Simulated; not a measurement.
# Ta2O5: strain energy, fitted

Ta2O5, P2/m, a = 3.839 Å, b = 3.860 Å, c = 6.779 Å, β = 106.4°. The structure is a Materials Project entry; whether it is the stable form wasn't checked. The program: PBEsol, PAW, 420 eV, Γ-centred 8×8×4 mesh on 7 atoms, Gaussian smearing 0.02 eV; no spin polarisation. Series: equal strain along all axes, cell held, atoms relaxed; x is the strain in per cent. y is the free energy over the unstrained cell, V0 = 13.769 Å³/atom.

| x (%) | y (meV/atom) |
| --- | --- |
| -3.0 | ? |
| -1.5 | 21.10 |
| 0.0 | 0.00 |
| 1.5 | 19.18 |
| 3.0 | 73.17 |

Fit y = c2 x² + c3 x³ to the other rows, turn c2 into a modulus, and predict the missing energy.

Least squares on the rows shown. y = 8.9574 x² − 0.27606 x³. In eV per unit strain² c2 is 89.57; the stiffness is B for this strain (E = 9/2 B V0 ε², shape held): 2 × 89.57 × 160.2 / (9 × 13.769) = 232 GPa. At x = -3.0 the fit asked for gives 88.07 meV/atom. The run gave 87.35 meV/atom, so the fit is 0.72 meV/atom too high, 0.82 % of the span of the series, against an rms of 0.03 meV/atom on the fitted rows. The row lies outside the fitted range. With a term in x⁴ added, a fit to the same known rows (none to spare) predicts 88.53 meV/atom, further off still.

Spin–orbit coupling is left out, which can shift energies with elements as heavy as these.

Cost: 5 runs of about 4.5 core-minutes in all, on Intel Xeon Platinum 8488C (Sapphire Rapids) (shared hosts).